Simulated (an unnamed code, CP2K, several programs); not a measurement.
Energy against volume for Ba2CaMoO6 (started from an entry of an open crystallographic database), at fixed shape and fractional coordinates, computed by several methods (PBE and r2SCAN, where shown, with plane waves in the unnamed code); the cell shown is that of r2SCAN. With free coordinates or axes held, a curve is too stiff, and on another method's shape its minimum isn't the method's own volume. Space group Fm-3m (No. 225), cubic; conventional cell a = 8.391 Å, 14.77 Å³ an atom. Ba has 12 O at 2.97 Å; Ca has 6 O at 2.28 Å; Mo has 6 O at 1.92 Å; O has 1 Mo at 1.92 Å and 1 Ca at 2.28 Å and 4 Ba at 2.97 Å. Calculated for a static, non-magnetic cell. Energies count from each curve's lowest point; fits are third-order Birch-Murnaghan.

```cif
data_structure
_symmetry_space_group_name_H-M 'Fm-3m'
_symmetry_Int_Tables_number 225
_cell_length_a 8.3907
_cell_length_b 8.3907
_cell_length_c 8.3907
_cell_angle_alpha 90.000
_cell_angle_beta 90.000
_cell_angle_gamma 90.000
_cell_volume 590.74
loop_
_atom_site_label
_atom_site_type_symbol
_atom_site_symmetry_multiplicity
_atom_site_Wyckoff_symbol
_atom_site_fract_x
_atom_site_fract_y
_atom_site_fract_z
_atom_site_occupancy
Ba1 Ba 8 c 0.25000 0.75000 0.75000 1
Ca1 Ca 4 a 0.00000 0.00000 0.00000 1
Mo1 Mo 4 b 0.50000 0.00000 0.00000 1
O1 O 24 e 0.27120 0.00000 0.00000 1
```

PBE, on the shape of its own relaxed cell:
```
V (Å³/atom)  E (meV/atom)
     14.175         25.43
     14.628          5.97
     15.080          0.00
     15.533          5.27
     15.985         20.36
```
V₀ = 15.08 Å³ an atom and B₀ = 134 GPa.

PBE/SZV (CP2K), on the shape of the cell shown:
```
V (Å³/atom)  E (meV/atom)
     12.996        547.89
     13.882        294.89
     14.768        134.47
     15.655         40.64
     16.541          0.00
```
The lowest point is an end point, so the minimum isn't bracketed.

light PBE (260 eV, its own mesh), on the shape of the cell shown:
```csv
V (Å³/atom),E (meV/atom)
13.587,41.03
14.178,0.00
14.768,21.53
15.359,21.89
15.950,57.08
16.541,45.76
```
The points scatter about a smooth fit, as a low cutoff and a light mesh can make them, so no fit is quoted.

**Question.** r2SCAN, on the shape of its own relaxed cell, gives

| V (Å³/atom) | E (meV/atom) |
| --- | --- |
| 13.882 | 27.71 |
| 14.325 | 6.54 |
| 14.768 | 0.00 |
| 15.211 | 5.85 |
| 15.655 | 22.23 |

What equilibrium volume and bulk modulus follow?

**Answer.** V₀ = 14.77 Å³ an atom and B₀ = 149 GPa.

**Question.** PBE/DZVP (CP2K), on the shape of the cell shown, gives
```csv
V (Å³/atom),E (meV/atom)
12.996,186.44
13.882,59.37
14.768,4.18
15.655,0.00
16.541,35.70
```
What equilibrium volume and bulk modulus follow?

**Answer.** V₀ = 15.27 Å³ an atom and B₀ = 137 GPa.

Wall time of the runs with 10 atoms in the input, where recorded: PBE single point in the unnamed code (11 runs), 0.68 to 2.4 s each; r2SCAN single point in the unnamed code (5 runs), 4.8 to 5.3 s each. They ran on 2 threads of Arm Neoverse V2. The hosts were shared, and the unnamed code was a development build.
